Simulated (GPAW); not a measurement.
Runs of GPAW 26.7.0 on BaTiO3. Symmetry: P4mm, No. 99, tetragonal system. The conventional cell has a = 4.000 Å, b = 4.000 Å, c = 4.018 Å, α = 90.00°, β = 90.00°, γ = 90.00°. Around Ba (site symmetry 4mm) lie 12 O at 2.79 to 2.88 Å. Ti (site symmetry 4mm) has 6 O at 1.89 to 2.13 Å as nearest neighbours. O (site symmetry 2mm) is surrounded by 2 Ti at 2.00 Å. Around O (site symmetry 4mm) lie 2 Ti at 1.89 to 2.13 Å. 

```csv
task,level,potentials or basis,cell,k mesh,cutoff (eV),smearing,maxiter,optimizer,fmax,max steps,response ecut,mesh quality,gap on the mesh (eV),pressure (GPa),relaxed volume (Å³/atom),largest force (eV/Å)
relaxation of cell and atoms,RPBE+D3(BJ),"the program's PAW data sets (release 1.2.1) made for this functional, pw",relaxed,4 × 4 × 4,800,fermi-dirac 0.05 eV,150,BFGS,0.02 eV/Å,60,-,coarse,2.00,0.0,11.62,0.01
dielectric tensor,LDA,"the program's PAW data sets (release 1.2.1) made for this functional, pw",as given,6 × 6 × 6,650,fermi-dirac 0.001 eV,150,-,-,-,80 eV,not flagged,1.72,-,-,-
dielectric tensor,RPBE,"the program's PAW data sets (release 1.2.1) made for this functional, pw",as given,6 × 6 × 6,650,fermi-dirac 0.001 eV,150,-,-,-,80 eV,not flagged,1.85,-,-,-
dielectric tensor,PBEsol,"PAW data sets generated in the run's folder for this functional, pw",as given,6 × 6 × 6,650,fermi-dirac 0.001 eV,150,-,-,-,80 eV,not flagged,1.76,-,-,-
dielectric tensor,AM05,"PAW data sets generated in the run's folder for this functional, pw",as given,6 × 6 × 6,650,fermi-dirac 0.001 eV,150,-,-,-,80 eV,not flagged,1.76,-,-,-
relaxation of cell and atoms,TPSS,"GPAW PAW data sets (gpaw-data 1.2.1), pw",relaxed,4 × 4 × 4,800,fermi-dirac 0.05 eV,150,BFGS,0.05 eV/Å,60,-,coarse,(c),-0.1,13.05,0.04
relaxation of cell and atoms,SCAN+D3(BJ),"GPAW PAW data sets (gpaw-data 1.2.1), pw",relaxed,4 × 4 × 4,800,fermi-dirac 0.05 eV,150,BFGS,0.05 eV/Å,40,-,coarse,2.24,0.0,(a),-
single point,LDA,"the program's PAW data sets (release 1.2.1) made for this functional, pw",as given,6 × 6 × 6,650,fermi-dirac 0.05 eV,120,-,-,-,-,not flagged,1.72,-9.4,-,(b)
```

Alike in all rows: no spin polarisation.

Fill in the values left out.

(a) 12.93; (b) 0.39; (c) 1.89.

Caveats: spin-orbit coupling is left out, which moves the levels of the heavy elements; the long-wavelength limit can be off by several per cent where d states take part (some runs); an odd mesh through Γ misses points on the zone boundary, where band edges often lie (some runs); the real-space grid changes only in steps as the cell moves (some runs); the PAW data sets were made with another functional, which shifts forces and pressure a little (some runs); the forces don't sum to zero, a sign of grid noise (some runs); the cutoff is short for stress and forces, so pressures can be off by a GPa or more (some runs).

A k mesh can miss the band edges, and the runs leave out spin-orbit coupling on Ba.

Runs at the PBE level aren't shown here.

Run times: 8 timed runs behind this (inputs of 5 atoms) needed 55 s to 30 min of wall time each (median 3.4 min), on one thread of various Arm Neoverse and Intel Xeon processors. For example: LDA single point, 55 s; RPBE+D3(BJ) cell relaxation, 8.6 min; TPSS cell relaxation, 19 min; SCAN+D3(BJ) cell relaxation, 30 min. Each time covers all that its run computed. The hosts were shared, so the times are rough.
